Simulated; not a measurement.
Crystal: Cu2O (Cuprite).

```
Cu O
1.0
     4.26000    0.00000    0.00000
     0.00000    4.26000    0.00000
     0.00000    0.00000    4.26000
Cu O
4 2
Direct
  0.75000 0.25000 0.75000
  0.75000 0.75000 0.25000
  0.25000 0.75000 0.75000
  0.25000 0.25000 0.25000
  0.50000 0.50000 0.50000
  0.00000 0.00000 0.00000
```

- Program: an electronic-structure code
- Task: relaxation of cell and atoms
- Functional: PBE
- Potentials or basis: built-in PAW
- Cutoff: 420 eV (not typed: the program's choice for these potentials)
- k mesh: 6 × 6 × 6
- Occupations: fermi-dirac, width 0.05 eV
- Spin: no spin polarisation
- Hubbard terms: Cu d U = 7 eV

At the start: volume 12.88 Å³/atom.

Problem. How do energy, volume and symmetry change on relaxing?

Solution. It ends after 7 steps and the volume is 13.85 Å³/atom (+7.5 %); space group Pn-3m (No. 224, to 0.05 Å).

The path:
| step | energy change (eV) | largest force (eV/Å) | volume (Å³) |
| --- | --- | --- | --- |
| 1 | 0.0000 | 0.0000 | 77.31 |
| 2 | -0.0838 | 0.0000 | 79.68 |
| 3 | -0.1170 | 0.0000 | 82.52 |
| 4 | -0.1167 | 0.0000 | 82.84 |
| 5 | -0.1353 | 0.0000 | 82.84 |
| 6 | -0.1349 | 0.0000 | 83.12 |
| 7 | -0.1356 | 0.0000 | 83.12 |

Final structure:
```cif
data_structure
_symmetry_space_group_name_H-M 'P 1'
_symmetry_Int_Tables_number 1
_cell_length_a 4.3641
_cell_length_b 4.3641
_cell_length_c 4.3641
_cell_angle_alpha 90.000
_cell_angle_beta 90.000
_cell_angle_gamma 90.000
_cell_volume 83.12
loop_
_atom_site_label
_atom_site_type_symbol
_atom_site_fract_x
_atom_site_fract_y
_atom_site_fract_z
_atom_site_occupancy
Cu1 Cu 0.75000 0.25000 0.75000 1
Cu2 Cu 0.75000 0.75000 0.25000 1
Cu3 Cu 0.25000 0.75000 0.75000 1
Cu4 Cu 0.25000 0.25000 0.25000 1
O1 O 0.50000 0.50000 0.50000 1
O2 O 0.00000 0.00000 0.00000 1
```

Caveat: the plane-wave basis is chosen anew once the cell has moved, so the energies of steps on either side of that aren't comparable; the pressure holds a Pulay correction of +0.4 GPa for the finite cutoff.

Timing: the PBE+U cell relaxation behind this (6 atoms in its input) needed 17 s (wall time) on 2 threads of AMD EPYC 7B13 (Zen 3), with a peak memory of 0.5 GiB. Launch command: `dft run input.yaml --threads 2 --pin off --max-ram 5120MiB --backend cpu --events-out ev --progress --plain --runs-dir out`. The host was shared, so the time is rough. The program was a development build.
